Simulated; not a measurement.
## A series in volume scale on PbSe

Results calculated with an electronic-structure code, not measured. Free energy against uniform scaling of the volume at fixed shape and fractions; periodic cell, basis, potentials, k mesh and filling as listed.

The cell before it is scaled or strained (space group Cmcm, No. 63):
```
cell vectors (Å)
   2.1549    -6.1339     0.0000
   2.1549     6.1339     0.0000
   0.0000     0.0000     4.4505
atoms (fractions of the cell vectors)
Pb  0.63176  0.36824  0.75000
Pb  0.36824  0.63176  0.25000
Se  0.86129  0.13871  0.75000
Se  0.13871  0.86129  0.25000
```

Settings of every row: functional PBEsol; dispersion none; potentials PAW; wave cutoff 500 eV; density cutoff 2000 eV; k mesh 6x6x4; k shift 0x0x0; occupations fixed; smearing width 0 eV; spin none.

Limits: no spin-orbit coupling, which can matter with elements this heavy; the cell comes from a prototype or a list of computed structures and needn't be the stable phase.

```
row  volume scale  V (Å³/atom)  energy above lowest point (meV/atom)  pressure (GPa)
  1          0.94       27.648                                   2.7            1.31
  2          0.96       28.237                                     0            0.15
  3          0.98       28.825                                   1.4           -0.88
  4             1       29.413                                     ?               ?
  5          1.02       30.001                                  14.5           -2.64
  6          1.04        30.59                                  25.6           -3.37
  7          1.06       31.178                                  39.2           -4.03
```

Question: what energy above lowest point and pressure should row 4 give?

Worked fit of energy above lowest point. Take u = (V_r/V)^(2/3) − 1 with V_r = 29.413 Å³ an atom, which is twice the finite (Eulerian) strain; such expansions in the strain, on which the Birch-Murnaghan equation of state is built, carry the rest volume and the bulk modulus. The shown rows have u = 0.04212, 0.02758, 0.01355, -0.01311, -0.02582, -0.03811. Least squares give energy above lowest point = 6.33 − 494.6 × u + 9675 × u² meV/atom; a straight line predicts inner rows, each left out in turn, worse (root mean square 5.8 against 0.052 meV/atom). All shown rows lie on it to the printed digit. Its lowest point lies at u = 0.0256, or V = 28.32 Å³ an atom, and the curvature there gives the bulk modulus at fixed shape and fractions, B = (4/9)(1 + u)² E″(u)/V = 51.2 GPa. Letting shape and atoms relax would as a rule lower it, by much in layered, chain or molecular crystals. The withheld row has u = 0, so the fit gives 6.33 − 494.6 × (0) + 9675 × (0)² = 6.3 meV/atom.

The calculation gave 6.4 meV/atom. The fit lies 0.1 meV/atom (1.6 % of the value, 0.26 % of the column's range) below it, one unit of the last digit.

Worked fit of pressure. Take u = (V_r/V)^(2/3) − 1 with V_r = 29.413 Å³ an atom, which is twice the finite (Eulerian) strain; such expansions in the strain, on which the Birch-Murnaghan equation of state is built, carry the rest volume and the bulk modulus. The shown rows have u = 0.04212, 0.02758, 0.01355, -0.01311, -0.02582, -0.03811. Least squares give pressure = −1.809 + 65.72 × u + 196.9 × u² GPa; a straight line predicts inner rows, each left out in turn, worse (root mean square 0.12 against 0.0054 GPa). All shown rows lie on it to the printed digit. The pressure vanishes at u = 0.0256, or V = 28.32 Å³ an atom, and there the bulk modulus at fixed shape and fractions is B = −V dP/dV = (2/3)(1 + u) dP/du = 51.8 GPa. Letting shape and atoms relax would as a rule lower it, by much in layered, chain or molecular crystals. The withheld row has u = 0, so the fit gives −1.809 + 65.72 × (0) + 196.9 × (0)² = -1.81 GPa.

The calculation gave -1.81 GPa. The fit meets it to the printed digit.

Run times: 7 timed runs behind this (inputs of 4 atoms) took 7.9 to 9.7 s of wall time each (median 8.7 s), on one thread of Intel Xeon at 2.3 GHz. The hosts were shared, so the times are rough. The program was a development build.
